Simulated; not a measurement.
Relax this structure to zero stress and force, keeping its symmetry:

```
CELL_PARAMETERS angstrom
3.52017 0.00000 0.00000
-1.76008 3.04855 0.00000
0.00000 0.00000 5.40412
ATOMIC_POSITIONS crystal
Y 0.00000 0.00000 0.00000
Sc 0.33333 0.66667 0.50000
```

These are results of an electronic-structure code, DFT PBE, scalar-relativistic, plane waves, PAW, not measurements.

Cutoff 420 eV; k points 15×15×8 on the computed 2-atom cell (Γ-centred); Gaussian smearing, width 0.10 eV; no spin polarisation.

Q: What does it relax to?

A: The volume decreases by 0.31 Å³/atom to 28.69 Å³/atom, and the energy falls by 0.6 meV/atom. Final structure:
```cif
data_structure
_symmetry_space_group_name_H-M 'P 1'
_symmetry_Int_Tables_number 1
_cell_length_a 3.5001
_cell_length_b 3.5001
_cell_length_c 5.4079
_cell_angle_alpha 90.000
_cell_angle_beta 90.000
_cell_angle_gamma 120.000
_cell_volume 57.37
loop_
_atom_site_label
_atom_site_type_symbol
_atom_site_fract_x
_atom_site_fract_y
_atom_site_fract_z
_atom_site_occupancy
Y1 Y 0.00000 0.00000 0.00000 1
Sc1 Sc 0.33333 0.66667 0.50000 1
```

Spin polarisation was left out, and a magnetic state may lie lower.

Cost: 1 run of about 0.77 core-minutes, on Arm Neoverse V1 (shared hosts).